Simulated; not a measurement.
## MnCN2 (R-3m)

Level of theory: PBEsol+U, U_eff = 4.0 eV (Dudarev form) on Mn d, fully localised double counting, collinear spin, scalar-relativistic, 420 eV, PAW set soft_2 (made for PBE), 7×7×7 mesh, Gaussian smearing of 0.05 eV; plane-wave PAW code unnamed.

```
Mn C N
1.0
     1.67915    0.96946    4.78227
    -1.67915    0.96946    4.78227
     0.00000   -1.93892    4.78227
Mn C N
1 1 2
Direct
  0.00000 0.00000 0.00000
  0.50000 0.50000 0.50000
  0.58547 0.58547 0.58547
  0.41453 0.41453 0.41453
```

The structure is that of a measured cell (COD), unrelaxed.

Cell and atoms stay fixed. Atoms count from 1 in the text and from 0 in parts of the program's output.

Two runs on this cell converged from different starts. The ends of their outputs, energies left out (λ are the eigenvalues of a shell's occupation matrix):

Run A:

```
Magnetization: 5.0000 μB (17.0000 up, 12.0000 down)
Absolute magnetization: 5.0000 μB (∫|ρ↑−ρ↓|, with the PAW one-centre terms)
Per-site moments (μB) at R_I (Å): [(4.27536, 0.93306), (0.03143, 0.50580), (0.02344, 0.50580), (0.02344, 0.50580)]
Fermi energy:    9.040441 eV
--- Forces (eV/Å), atoms counted from 1 ---
  atom   1  Mn     0.00000000     0.00000000     0.00000000
  atom   2  C      0.00000000     0.00000000     0.00000000
  atom   3  N      0.00000000     0.00000000     0.57075927
  atom   4  N      0.00000000     0.00000000    -0.57075927
--- Stress (GPa, compression-positive) ---
       -0.056763       0.000000       0.000000
        0.000000      -0.056763       0.000000
        0.000000       0.000000       4.105987
  P = ⅓ Tr σ = 1.3308 GPa (13.308 kbar)
--- Löwdin populations: 4 sites ---
  site symbol       q [e]    m [muB]
     0     Mn     13.6725     4.7352
     1      C      3.7060     0.0882
     2      N      5.7090     0.0756
     3      N      5.7090     0.0756
--- Occupation matrices: 1 shell (run DFT+U table (all-electron-ortho-atomic); ε = 9.85e-4) ---
  Mn0 d_3D up     Tr n = 4.9590  λ = 0.985 0.985 0.996 0.996 0.997
  Mn0 d_3D dn     Tr n = 0.2520  λ = 0.012 0.021 0.021 0.098 0.098
```

Run B:

```
Magnetization: 1.0000 μB (15.0000 up, 14.0000 down)
Absolute magnetization: 1.8923 μB (∫|ρ↑−ρ↓|, with the PAW one-centre terms)
Per-site moments (μB) at R_I (Å): [(0.88223, 0.93306), (0.01269, 0.50580), (0.00602, 0.50580), (0.00602, 0.50580)]
Entropy (-TS):   -0.000004 eV (-0.001 meV/atom)
Fermi energy:    8.358896 eV
--- Forces (eV/Å), atoms counted from 1 ---
  atom   1  Mn     0.00000000     0.00000000     0.00000000
  atom   2  C      0.00000000     0.00000000     0.00000000
  atom   3  N      0.00000000     0.53927124     1.21301606
  atom   4  N      0.00000000    -0.53927124    -1.21301606
--- Stress (GPa, compression-positive) ---
       -5.475133       0.000000       0.000000
        0.000000     -14.216592      -4.230359
        0.000000      -4.230515      -2.242725
  P = ⅓ Tr σ = -7.3115 GPa (-73.115 kbar)
--- Löwdin populations: 4 sites ---
  site symbol       q [e]    m [muB]
     0     Mn     13.8730     0.9259
     1      C      3.6925     0.0366
     2      N      5.6176     0.0173
     3      N      5.6176     0.0173
--- Occupation matrices: 1 shell (run DFT+U table (all-electron-ortho-atomic); ε = 4.87e-3) ---
  Mn0 d_3D up     Tr n = 3.1713  λ = 0.025 0.188 0.973 0.990 0.995
  Mn0 d_3D dn     Tr n = 2.2470  λ = 0.019 0.114 0.140 0.983 0.991
```

Task: Which run lies higher in energy, by how much, and why?

Result: Run B, by 740.4 meV/atom. Run B has 5 filled d spin orbitals, 1 more of one spin than of the other, a gap of 0.20 eV; run A has 5 d electrons in filled orbitals, 5 of them unpaired, the high-spin filling, a gap of 2.04 eV and a whole-number cell moment of 5 μB, as a collinear insulator must have. Run B kept 4 symmetry operations, run A 12. On Mn1, N↑ − N↓ is 0.92 in size in run B against 4.71 in run A: with fewer parallel spins, run B lacks part of the exchange energy behind Hund's first rule. With J = 0 the Hubbard energy is (U/2) Σ λ(1 − λ), a penalty on fractional natural occupations. The sums Σ λ(1 − λ) over the cell's shells are 0.27 for run A and 0.48 for run B, which at U/2 = 2.00 eV give 0.54 and 0.97 eV per cell. Of the difference of 2.96 eV per cell, the Hubbard term gives 0.42 eV and all other terms 2.54 eV, so the Hubbard term itself makes little of it, though U shapes both states. The other terms are taken on each state's own density, so they aren't the result of a run without U.

With one Mn ion in the cell, Mn moments can't oppose each other.

In the lower state the fixed cell carries a pressure of 1.3 GPa and forces up to 0.57 eV/Å; relaxing would change energies and could change the order of close states.

Run B started from: random orbitals: single harmonics, lower spin (3+2 electrons), moments Mn1 1.00 μB, occupations held for 5 iterations. Run A started from: typed shells with each spin channel wholly full or empty (5+0 electrons), moments Mn1 5.00 μB, occupations held for 12 iterations. At this level the cell was started in 7 ways. Run A holds the lowest state found for this cell, which doesn't make it the ground state. U wasn't fitted or computed for this material, so the results show what this U gives and needn't match the real solid. Gaps are Kohn–Sham gaps over the k-mesh alone and may be smaller between its points.

Time and hardware: 11 timed runs behind this (inputs of 4 atoms) needed 5.2 s to 2.4 min of wall time each (median 9.6 s), on 2 threads of Intel Xeon Platinum 8488C (Sapphire Rapids). Launch command: `dft run input.yaml --threads 2 --pin off --max-ram 3072MiB --backend cpu --events-out ev --progress --plain --runs-dir out`. The hosts were shared, and the program was a development build.
